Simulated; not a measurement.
# SnTe: the effect of functional

SnTe:

```
Te Sn
1.0
     0.00000    3.15085    3.15085
     3.15085    0.00000    3.15085
     3.15085    3.15085    0.00000
Te Sn
1 1
Direct
  0.50000 0.50000 0.50000
  0.00000 0.00000 0.00000
```

Alike in all runs:

* Program: an electronic-structure code
* Task: band structure
* Potentials or basis: all-electron LAPW, scalar-relativistic
* Basis error allowed: 0.001 eV/atom
* k mesh: 7 × 7 × 7
* Occupations: fermi-dirac, width 0.05 eV
* Spin: no spin polarisation

```csv
functional,cutoff,pressure (GPa)
PBEsol,185 eV (chosen from the basis error),-0.4
LDA,186 eV (chosen from the basis error),?
r2SCAN,185 eV (chosen from the basis error),1.5
```

**Question.** What does the run with functional LDA give?

**Answer.** Pressure -1.6 GPa.

Runs at the PBE level aren't shown here.

Cost: 3 timed runs behind this (inputs of 2 atoms) took 8.4 to 13 s of wall time each, on one thread of AMD EPYC 7R43 (Zen 3) or Intel Xeon 6975P-C (Granite Rapids). The hosts were shared, and the program was a development build.
